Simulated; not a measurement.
## A run on WO2 that went wrong

Someone meant to compute WO2 with PBE, plane waves and PAW and wrote this input.

```yaml
crystal:
  lattice:
    - [4.86, 0.0, 0.0]
    - [0.0, 4.86, 0.0]
    - [0.0, 0.0, 2.77]
  atoms:
    - { symbol: W, position: [0.0, 0.0, 0.0] }
    - { symbol: W, position: [0.5, 0.5, 0.5] }
    - { symbol: O, position: [0.3, 0.3, 0.0] }
    - { symbol: O, position: [0.2, 0.8, 0.5] }
    - { symbol: O, position: [0.7, 0.7, 0.0] }
    - { symbol: O, position: [0.8, 0.2, 0.5] }
basis:
  ecutwfc: 420
kpoints:
  mp_grid: { grid: [8, 8, 12] }
hamiltonian:
  xc: pbe
  hubbard: { sites: [{ species: O, l: f, u_eff: 4.0 }] }
scf:
  occupations: { method: gaussian, width: 0.1 }
output:
  forces: true
  stress: true
  eigenvalues: true
```

Command:

```bash
dft run input.yaml --threads 1 --pin off --max-ram 2560MiB --backend cpu --events-out ev --progress --plain --runs-dir out
```

From the log:

```text
Error: inconsistent input (hamiltonian.hubbard.sites[].l, hamiltonian.hubbard.sites[].shell): the file of O doesn't list 4f, and it can't be added: PBE doesn't bind the shell 4f of the free atom, whose level lies at +1.15 eV. Type an atom or ion with it (hamiltonian.pseudopotentials.projection_atoms), take another file or name another shell
```

Question: What is the cause?
A. A Hubbard U on a shell that the atom lacks
B. An atom left out of the cell, with fixed occupations
C. Cartesian positions typed as fractional ones
D. Starting moments without spin polarisation
E. One k-point for a metal

Answer: A. The term needs an orbital to project on. The cure is the entry removed.

Mended input, as a difference:

```diff
 hamiltonian:
-  hubbard: { sites: [{ species: O, l: f, u_eff: 4.0 }] }
```

The mended run converges, with a largest force of 3.620 eV/Å, no gap.

The mended run took 15 s on 1 thread of Intel(R) Xeon(R) Platinum 8259CL CPU @ 2.50GHz (Skylake/Cascade Lake), on a shared host, peak memory 0.65 GiB.